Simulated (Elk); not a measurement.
# K2Se (Fm-3m) in Elk: equation of state, part 2 of 2

Elk 11.2.3 (patched build). The steps go on from the part before.

## 7. Equation of state, PBEsol, 39.20 Å³/atom (volume scaled by 1.04)

elk.in reads:

```
tasks
  0

xctype
  22

rgkmax
  10.0

gmaxvr
  20.0

lmaxapw
  10

lmaxo
  8

nrmtscf
  1.5

nxlo
  2

lorbcnd
  .true.

nempty
  8

epspot
  1e-06

epsengy
  1e-05

maxscl
  120

stype
  3

swidth
  0.001837466

tforce
  .true.

sppath
  './'

avec
  0.00000000000 7.34821098071 7.34821098071
  7.34821098071 0.00000000000 7.34821098071
  7.34821098071 7.34821098071 0.00000000000

atoms
  2
  'Se.in'
  1
  0.0000000000 0.0000000000 0.0000000000   0.000 0.000 0.000
  'K.in'
  2
  0.7500000000 0.7500000000 0.7500000000   0.000 0.000 0.000
  0.2500000000 0.2500000000 0.2500000000   0.000 0.000 0.000

ngridk
  6 6 6
```

Se.in reads:

```
 'Se'                                       : spsymb
 'selenium'                                 : spname
  -34.0000                                  : spzn
   143935.2749                              : spmass
  0.342997E-06    2.4000    37.1314    500    : rminsp, rmt, rmaxsp, nrmt
  12                                        : nstsp
   1   0   1   2.00000  T                   : nsp, lsp, ksp, occsp, spcore
   2   0   1   2.00000  T
   2   1   1   2.00000  T
   2   1   2   4.00000  T
   3   0   1   2.00000  T
   3   1   1   2.00000  T
   3   1   2   4.00000  T
   3   2   2   4.00000  F
   3   2   3   6.00000  F
   4   0   1   2.00000  F
   4   1   1   2.00000  F
   4   1   2   2.00000  F
   1                                        : apword
    0.1500   0  F                           : apwe0, apwdm, apwve
   0                                        : nlx
   5                                        : nlorb
   0   2                                    : lorbl, lorbord
    0.1500   0  F                           : lorbe0, lorbdm, lorbve
    0.1500   1  F
   1   2                                    : lorbl, lorbord
    0.1500   0  F                           : lorbe0, lorbdm, lorbve
    0.1500   1  F
   2   2                                    : lorbl, lorbord
    0.1500   0  F                           : lorbe0, lorbdm, lorbve
    0.1500   1  F
   2   2                                    : lorbl, lorbord
    0.1500   0  F                           : lorbe0, lorbdm, lorbve
   -1.9444   0  T
   0   2                                    : lorbl, lorbord
    0.1500   0  F                           : lorbe0, lorbdm, lorbve
   -0.6402   0  T
```

K.in reads:

```
 'K'                                        : spsymb
 'potassium'                                : spname
  -19.0000                                  : spzn
   71271.84090                              : spmass
  0.458831E-06    2.4000    60.4167    500    : rminsp, rmt, rmaxsp, nrmt
   8                                        : nstsp
   1   0   1   2.00000  T                   : nsp, lsp, ksp, occsp, spcore
   2   0   1   2.00000  T
   2   1   1   2.00000  T
   2   1   2   4.00000  T
   3   0   1   2.00000  F
   3   1   1   2.00000  F
   3   1   2   4.00000  F
   4   0   1   1.00000  F
   1                                        : apword
    0.1500   0  F                           : apwe0, apwdm, apwve
   0                                        : nlx
  5    : nlorb
   0   2                                    : lorbl, lorbord
    0.1500   0  F                           : lorbe0, lorbdm, lorbve
    0.1500   1  F
   1   2                                    : lorbl, lorbord
    0.1500   0  F                           : lorbe0, lorbdm, lorbve
    0.1500   1  F
   0   2                                    : lorbl, lorbord
    0.1500   0  F                           : lorbe0, lorbdm, lorbve
   -1.2928   0  T
   1   2                                    : lorbl, lorbord
    0.1500   0  F                           : lorbe0, lorbdm, lorbve
   -0.6889   0  T
   2   2
    0.3000   0  F
    0.3000   1  F
```

Potentials or basis: APW+lo converged.

On the command line:

```bash
OMP_NUM_THREADS=8 elk
```

INFO.OUT:

```text
┌─────────────────────────┐
│ Elk code version 11.2.3 │
└─────────────────────────┘

All units are atomic (Hartree, Bohr, etc.)

┌─────────────────────────────────────────────────┐
│ Ground-state run starting from atomic densities │
└─────────────────────────────────────────────────┘

Lattice vectors :
   0.000000000       7.348210981       7.348210981
   7.348210981       0.000000000       7.348210981
   7.348210981       7.348210981       0.000000000

Reciprocal lattice vectors :
 -0.4275316348      0.4275316348      0.4275316348
  0.4275316348     -0.4275316348      0.4275316348
  0.4275316348      0.4275316348     -0.4275316348

Unit cell volume      :    793.5510074
Brillouin zone volume :   0.3125825702

[... 256 lines left out ...]
 electron-nuclear            :     -7975.6796365413
 Madelung                    :     -4375.4165116512
 xc potential                :     -198.64083518762
 exchange                    :     -148.00832430373
 correlation                 :     -3.6479848694484
 electron entropic           :    -0.24301100449664E-10
 total energy                :     -3631.3645629860
[... 9 lines left out ...]
Charges :
 core                        :    38.00000000
 valence                     :    34.00000000
 interstitial                :    4.346518008
 muffin-tins (core leakage)
  species : 1 (Se)
   atom 1                    :    32.46907308     (  0.5749799580E-04)
  species : 2 (K)
   atom 1                    :    17.59220446     ( -0.6276644111E-06)
   atom 2                    :    17.59220446     ( -0.6276644111E-06)
 total in muffin-tins        :    67.65348199
 total calculated charge     :    71.99994902
 total charge                :    72.00000000
 error                       :   0.5097687327E-04

┌──────────────────────────────┐
│ Self-consistent loop stopped │
└──────────────────────────────┘

Wrote STATE.OUT

Warning : forces can be off the total's slope at a low rgkmax or by a GGA

Forces :
 species :    1 (Se)
  atom :    1
   Hellmann-Feynman          :     0.00000000   -0.00000000    0.00000000
   IBS                       :    -0.00000000    0.00000000    0.00000000
   total force               :    -0.00000000   -0.00000000    0.00000000
   total magnitude           :     0.00000000
 species :    2 (K)
  atom :    1
   Hellmann-Feynman          :    -0.00000000   -0.00000000   -0.00000000
   IBS                       :     0.00000000    0.00000000    0.00000000
   total force               :    -0.00000000    0.00000000    0.00000000
   total magnitude           :     0.00000000
  atom :    2
   Hellmann-Feynman          :     0.00000000    0.00000000    0.00000000
   IBS                       :    -0.00000000   -0.00000000   -0.00000000
   total force               :     0.00000000   -0.00000000   -0.00000000
   total magnitude           :     0.00000000
```

What came out:

- Free energy: -98814.4637 eV
- Band gap on the k mesh: 1.98 eV, indirect (least direct gap 2.09 eV)

## 8. Equation of state, PBEsol, 39.95 Å³/atom (volume scaled by 1.06)

Changes to elk.in since step 7:

```diff
@@ -52,5 +52,5 @@
 avec
-  0.00000000000 7.34821098071 7.34821098071
-  7.34821098071 0.00000000000 7.34821098071
-  7.34821098071 7.34821098071 0.00000000000
+  0.00000000000 7.39501613424 7.39501613424
+  7.39501613424 0.00000000000 7.39501613424
+  7.39501613424 7.39501613424 0.00000000000
```

Se.in is that of step 7.

K.in is that of step 7.

On the command line:

```bash
OMP_NUM_THREADS=8 elk
```

Results (log left out):

```
Free energy            : -98814.4482 eV
Band gap on the k mesh : 1.94 eV, indirect (least direct gap 2.03 eV)
```

## 9. Equation of state, PBEsol

Potentials or basis: APW+lo converged.

No new run: the results of the series are fitted here.

What came out:

```
Equilibrium volume                      : 36.74 Å³/atom
Bulk modulus                            : 17.4 GPa
Pressure derivative of the bulk modulus : 4.4
```

Energy against volume, from the lowest point:
| volume (Å³/atom) | energy (meV/atom) |
| --- | --- |
| 35.428 | 2.66 |
| 36.182 | 0.42 |
| 36.936 | 0.00 |
| 37.690 | 1.22 |
| 38.444 | 3.90 |
| 39.197 | 7.87 |
| 39.951 | 13.04 |
